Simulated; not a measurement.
SrTiO3: Sn on a Ti site

Level of theory: PBEsol, no spin polarisation, scalar-relativistic; plane waves to 420 eV (PAW set soft_2), k-mesh 3×3×3.

The relaxed host crystal (Kohn–Sham gap 1.85 eV):

```xyz
5
Lattice="3.8911 0.0000 0.0000 0.0000 3.8911 0.0000 0.0000 0.0000 3.8911" Properties=species:S:1:pos:R:3 pbc="T T T"
Sr    0.0000    0.0000    0.0000
Ti    1.9456    1.9456    1.9456
O     1.9456    0.0000    1.9456
O     1.9456    1.9456    0.0000
O     0.0000    1.9456    1.9456
```

Supercell of 35 atoms, rows of the matrix [[-1,1,-1],[2,1,0],[0,-2,-1]] times the cell vectors; Sn on a Ti site at (0.500, 0.500, 0.500) in fractions of the cell above. Atoms are relaxed at the host's cell. The cell loses 1 of its 7 Ti, so this is a heavily doped crystal.

Task: How does the lattice relax around the defect, and where do the electrons go?

Result: Distances from the Sn atom (Å), by shell of the perfect crystal:

```
shell  perfect crystal  relaxed, charge 0
  6 O             1.95               2.01
```

```json
{"charge": "0", "gap of the cell on the mesh (eV)": "2.28", "carriers": "none in the bands"}
```

On this mesh the host's own supercell has a gap of 1.91 eV.

Formation energy of the neutral defect: 5.07 eV, taking atoms from and to the elements' standard states (no corrections for gases), so it belongs to those chemical potentials alone.

Relaxed cell at charge 0:

```
SrTiO3 Sn_Ti charge 0
1.0
    -3.8911    3.8911   -3.8911
     7.7823    3.8911    0.0000
     0.0000   -7.7823   -3.8911
Sr Sn Ti O
7 1 6 21
Direct
  0.8552 0.4300 0.1397
  0.1441 0.5746 0.8617
  0.5714 0.2857 0.4286
  0.4319 0.7189 0.5728
  0.7110 0.8525 0.2843
  0.9987 0.9968 0.9954
  0.2876 0.1414 0.7175
  0.0714 0.2857 0.4286
  0.3586 0.4273 0.1394
  0.7843 0.1441 0.7177
  0.6478 0.5749 0.8593
  0.9258 0.7165 0.5702
  0.2170 0.8550 0.2870
  0.4951 0.9966 0.9978
  0.2214 0.3617 0.2833
  0.5031 0.5034 0.0036
  0.9215 0.2097 0.5739
  0.7892 0.6455 0.7183
  0.0714 0.7857 0.4286
  0.3537 0.9259 0.1388
  0.6397 0.0680 0.8536
  0.3667 0.4310 0.6499
  0.6434 0.5755 0.3585
  0.0714 0.2857 0.9286
  0.9281 0.7107 0.0713
  0.2147 0.8607 0.7859
  0.4994 0.9959 0.4986
  0.7762 0.1404 0.2073
  0.1454 0.0644 0.3526
  0.4294 0.2156 0.0687
  0.8574 0.9284 0.6462
  0.7135 0.3558 0.7884
  0.9975 0.5070 0.5046
  0.2855 0.6430 0.2109
  0.5714 0.7857 0.9286
```

Caveats: semilocal functionals make gaps too small, which shifts levels too; small supercell, so energies and levels can be off by tenths of an eV; the atoms kept the symmetry of the start, so a distorted state could lie lower.

Timing: 4 of the runs behind this (inputs of 5 to 35 atoms) needed 1.3 to 40 s of wall time each, on 8 threads of Arm Neoverse V2. Of these: PBEsol cell relaxation (5 atoms), 2.6 s; PBEsol single point (35 atoms), 4.3 s; PBEsol relaxation (35 atoms), 40 s. Launch command: `dft run input.yaml --threads 8 --pin off --max-ram 16384MiB --backend cpu --events-out ev --progress --plain --runs-dir out`. Each time covers all that its run computed. The machines were shared with other jobs. The program was a development build.
